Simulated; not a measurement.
Ti2FeS4 (Heideite): the effect of starting spin order

Crystal: Ti2FeS4 (Heideite).

```
Fe Ti S
1.0
     6.66979   -1.71850    0.00000
     6.66979    1.71850    0.00000
    -2.64731    0.00000    5.33197
Fe Ti S
1 2 4
Direct
  0.00000 0.00000 0.00000
  0.75000 0.75000 0.75000
  0.25000 0.25000 0.25000
  0.12500 0.12500 0.45833
  0.87500 0.87500 0.54167
  0.62500 0.62500 0.95833
  0.37500 0.37500 0.04167
```

Alike in all runs:

```yaml
Program: an electronic-structure code
Task: single point
Functional: PBE
Potentials_or_basis: built-in PAW
Cutoff: "420 eV (not typed: the program's choice for these potentials)"
k_mesh: 8 × 8 × 5
Occupations: fermi-dirac, width 0.05 eV
```

| starting spin order | spin | starting moments | energy over the lowest run (meV/atom) | final net moment (μB) | final largest site moment (μB) |
| --- | --- | --- | --- | --- | --- |
| spin off | no spin polarisation | - | ? | ? | ? |
| fm | collinear spin, ferromagnetic start | [3.0, 1.0, 1.0, 0.0, 0.0, 0.0, 0.0] μB | 0.0 | 2.36 | 2.80 |
| afm | collinear spin, antiferromagnetic start | [3.0, -1.0, 1.0, 0.0, 0.0, 0.0, 0.0] μB | 0.0 | 2.36 | 2.80 |
| ferri | collinear spin, ferrimagnetic start | [3.0, -0.5, 1.0, 0.0, 0.0, 0.0, 0.0] μB | 0.0 | 2.36 | 2.80 |
| random | collinear spin, random start | [-2.56, 1.19, 1.18, 0.0, 0.0, 0.0, 0.0] μB | 0.0 | -2.36 | 2.80 |

**Question.** What does the run with starting spin order spin off give?

**Answer.** Energy over the lowest run 81.5 meV/atom; final net moment 0.00 μB; final largest site moment 0.00 μB.

Caveats: a cell with one magnetic atom can't hold antiferromagnetic order, which such compounds often take (some runs); the starting moments weren't kept (some runs).

Cost: 5 timed runs behind this (PBE single point; inputs of 7 atoms) took 11 to 71 s of wall time each (median 64 s), on 4 threads of Intel Xeon Platinum 8175M (Skylake/Cascade Lake). Launch command: `dft run input.yaml --threads 4 --pin off --max-ram 11264MiB --backend cpu --events-out ev --progress --plain --runs-dir out`. The hosts were shared with other jobs. The program was a development build.
